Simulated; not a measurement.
GaP: random displacements

Theory: DFT PBE, scalar-relativistic, plane waves, PAW. The runs took a 420 eV cutoff, a Γ-centred 6×6×6 mesh and Gaussian smearing (0.05 eV). No spin polarisation. Energies are free energies at this smearing, counted from the undisturbed cell; pressure is positive in compression.

The starting cell (as given, not relaxed at this level):

```
Ga P
1.0
     5.45050    0.00000    0.00000
     0.00000   -5.45050    0.00000
     0.00000    0.00000   -5.45050
Ga P
4 4
Cartesian
  0.0000 -2.7252 -2.7252
  2.7252 0.0000 -2.7252
  2.7252 -2.7252 0.0000
  0.0000 0.0000 0.0000
  4.0879 -4.0879 -4.0879
  1.3626 -1.3626 -4.0879
  1.3626 -4.0879 -1.3626
  4.0879 -1.3626 -1.3626
```

The atoms are displaced (Å, in the unstrained cell):

| atom | ux | uy | uz |
| --- | --- | --- | --- |
| Ga1 | -0.050 | -0.053 | -0.010 |
| Ga2 | -0.063 | -0.039 | 0.215 |
| Ga3 | 0.224 | 0.009 | 0.125 |
| Ga4 | -0.013 | 0.082 | -0.008 |
| P5 | -0.091 | 0.011 | -0.134 |
| P6 | 0.025 | -0.042 | -0.178 |
| P7 | -0.120 | -0.173 | 0.195 |
| P8 | 0.088 | 0.206 | -0.204 |

Strain (Voigt, engineering shear): (0.0484, 0.0344, -0.0517, 0.0799, -0.0205, 0.0430).

Problem. What are the energy change, the stress and the forces?

Solution. ΔE = 407.9 meV/atom; stress (xx, yy, zz, yz, xz, xy; compression positive) (6.18, 6.93, 6.83, -10.87, 4.01, -6.87) GPa; gap on the mesh 0.75 eV.
```
atom Fx (eV/Å) Fy Fz
 Ga1       0.63   0.14  -0.67
 Ga2      -2.95   1.54  -2.69
 Ga3      -3.67   4.43  -3.93
 Ga4      -2.51  -2.25   1.32
  P5       3.16  -3.96   4.24
  P6       0.17  -0.44   1.89
  P7       3.07   3.51  -2.56
  P8       2.10  -2.97   2.40
```

Cost: 1 run of about 1.7 core-minutes, on Arm Neoverse V1 (shared hosts).